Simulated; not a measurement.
The system is VSe2.

```
Se V
1.0
     3.35500    0.00000    0.00000
    -1.67750    2.90552    0.00000
     0.00000    0.00000    6.13400
Se V
2 1
Direct
  0.66667 0.33333 0.75000
  0.33333 0.66667 0.25000
  0.00000 0.00000 0.00000
```

Base run:

- Program: an electronic-structure code
- Functional: PBEsol
- Potentials or basis: all-electron LAPW, scalar-relativistic
- Cutoff: 270 eV
- Density cutoff: 1080 eV
- Basis error allowed: 0.002 eV/atom
- k mesh: 9 × 9 × 5
- Occupations: fermi-dirac, width 0.05 eV
- Spin: collinear spin, ferromagnetic start
- Starting moments: [0.0, 0.0, 2.0] μB

Its results: pressure -1.6 GPa; net moment 0.62 μB per cell; site moments Se -0.03; V +0.62 μB; largest force 0.133 eV/Å.

Question: The run is repeated on the same cell with these changes: functional from PBEsol to r2SCAN. What comes out?

Answer: Pressure 3.9 GPa; net moment 1.05 μB per cell; site moments Se -0.13; V +1.25 μB; largest force 0.168 eV/Å.

Caveats: this functional lacks dispersion, which binds the layers, so the pressure and a relaxed spacing across them are unreliable (some runs).

Not every run made on this cell is shown here.

Run times: of two timed runs behind this (inputs of 3 atoms), the shorter took 17 s of wall time and the longer 52 s, on 4 threads of Arm Neoverse V2 or Intel Xeon Platinum 8375C (Ice Lake). For example: r2SCAN band structure, 52 s. The hosts were shared with other jobs. The program was a development build.
